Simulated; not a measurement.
# CdBr2: a single-point run

The task is a single-point run on CdBr2. The structure is shown as the input types it.

The COD entry's cell or inner coordinates are ideal or old and differ from later refinements, so a difference from it is no clean test against experiment.

Program: an electronic-structure code. Level of theory: density functional or hybrid calculation with the settings of its input, plane waves (as first typed). These are calculated values, not measurements.

4 further runs of the same task are left out: 4 that didn't finish.

### Step 1. The structure to begin with

It takes space group R-3m (No. 166, trigonal). Conventional cell: a = 3.981 Å, b = 3.981 Å, c = 18.848 Å, α = 90.00°, β = 90.00°, γ = 120.00°. Cd (site symmetry -3m) has 6 Br at 2.78 Å as nearest neighbours. Br (site symmetry 3m) has 3 Cd at 2.78 Å as nearest neighbours.

Coordinates:

```xyz
3
Lattice="1.9905 1.1492 6.2828 -1.9905 1.1492 6.2828 0.0000 -2.2985 6.2828" Properties=species:S:1:pos:R:3 pbc="T T T"
Cd    0.0000    0.0000    0.0000
Br    0.0000    0.0000    4.7168
Br    0.0000    0.0000   14.1316
```

### Step 2. Running it

Contents of input.yaml:

```yaml
crystal:
  lattice:
    - [1.9905408214, 1.149239279, 6.282793985]
    - [-1.9905408214, 1.149239279, 6.282793985]
    - [0.0, -2.2984785581, 6.282793985]
  atoms:
    - { symbol: Cd, position: [0.0, 0.0, 0.0] }
    - { symbol: Br, position: [0.250247775, 0.250247775, 0.250247775] }
    - { symbol: Br, position: [0.749752225, 0.749752225, 0.749752225] }
kpoints:
  mp_grid: { grid: [6, 6, 6] }
hamiltonian:
  xc: r2scan
scf:
  occupations: { method: fixed }
  n_extra_bands: 4
  max_iter: 91
output:
  forces: true
  stress: true
  eigenvalues: true
basis:
  ecutwfc: 160
```

The run is started by

```bash
$ dft run input.yaml --threads 4 --pin off --max-ram 3686MiB --backend cpu --events-out ev --progress --plain --runs-dir out
```

Q: Will this input give a usable result? If not, why, and what should change?

This run ends as converged, with warnings (cutoff below recommended). Its log warns: «basis.ecutwfc = 160 eV is below the records' recommended 500 eV ...»

The suspect setting: basis.ecutwfc is 160. With so few plane waves the basis is incomplete by a wide margin. The potentials' recommended cutoff is 500 eV.

To check: delete basis.ecutwfc (the default then holds).

Of two timed runs behind this (inputs of 3 atoms), the shorter needed 1.1 s of wall time and the longer 2.8 s, on 4 threads (processor not recorded). Among them: r2SCAN single point, 2.8 s. The program was a development build.
